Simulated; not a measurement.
# SnPt under strains and displacements

Level of theory: DFT PBE, scalar-relativistic, plane waves, PAW.

Cutoff 420 eV; k points 12×12×8 on the computed 4-atom cell (Γ-centred); Gaussian smearing, width 0.10 eV; no spin polarisation.

Reference cell:

```
CELL_PARAMETERS angstrom
4.10140 0.00000 0.00000
-2.05070 3.55192 0.00000
0.00000 0.00000 5.44050
ATOMIC_POSITIONS crystal
Sn 0.33333 0.66667 0.25000
Sn 0.66667 0.33333 0.75000
Pt 0.00000 0.00000 0.00000
Pt 0.00000 0.00000 0.50000
```

Each variant moves atoms of this cell by the vectors given, if any (Å), and then applies a symmetric strain (tensor components, Cartesian axes). The reference cell isn't relaxed at this level. Energies are per atom at zero smearing, counted from the lowest variant. Pressure is positive in compression.

1. strain (xx yy zz yz xz xy, %) 1.14 1.14 -7.86 0.00 0.00 0.00
2. strain (xx yy zz yz xz xy, %) 1.29 1.29 -7.71 0.00 0.00 0.00
3. strain (xx yy zz yz xz xy, %) -1.52 -1.52 7.48 0.00 0.00 0.00
4. strain (xx yy zz yz xz xy, %) 2.88 2.88 -0.12 0.00 0.00 0.00

(1) Order the variants by energy, lowest first.

(2) Order them by pressure, highest first.

Spin–orbit coupling is left out, which can shift energies with elements as heavy as these.

Answers

(1) 4 (0.0 meV/atom), 3 (45.9 meV/atom), 2 (210.3 meV/atom), 1 (222.3 meV/atom).

(2) 1 (23.15 GPa), 2 (22.10 GPa), 3 (1.15 GPa), 4 (0.09 GPa).

Timing: 4 timed runs behind this (PBE single point; inputs of 4 atoms) took 24 to 32 s of wall time each, on one thread (processor not recorded). Launch command: `dft run input.yaml --threads 1 --pin off --max-ram 1331MiB --backend cpu --events-out ev --progress --plain --runs-dir out`. The program was a development build.
